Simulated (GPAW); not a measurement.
TaTi3:

```
Ta Ti
1.0
     4.13305    0.00000    0.00000
     0.00000    4.13305    0.00000
     0.00000    0.00000    4.13305
Ta Ti
1 3
Cartesian
  0.0000 0.0000 0.0000
  2.0665 2.0665 0.0000
  2.0665 0.0000 2.0665
  0.0000 2.0665 2.0665
```

The cell comes from a database or a generator and needn't be the stable form of this composition.

Base run:

```yaml
Program: GPAW 26.7.0
Functional: PBEsol
Potentials_or_basis: PAW data sets generated in the run's folder for this functional
Cutoff: 600 eV
Basis: pw
k_mesh: 7 × 7 × 7
Occupations: fermi-dirac, width 0.05 eV
Spin: no spin polarisation
```

Its results: pressure -5.1 GPa.

**Question.** The run is repeated on the same cell with these changes: functional from PBEsol to LDA; potentials or basis from PAW data sets generated in the run's folder for this functional to the program's PAW data sets (release 1.2.1) made for this functional. What comes out?

**Answer.** Pressure -9.6 GPa.

Wall times with 4 atoms in the input: LDA band structure, 2.7 min; PBEsol band structure, 2.8 min. They ran on one thread of Arm Neoverse V1. The times give a sense of scale, and aren't a controlled comparison. The hosts were shared with other jobs, which can slow a run.
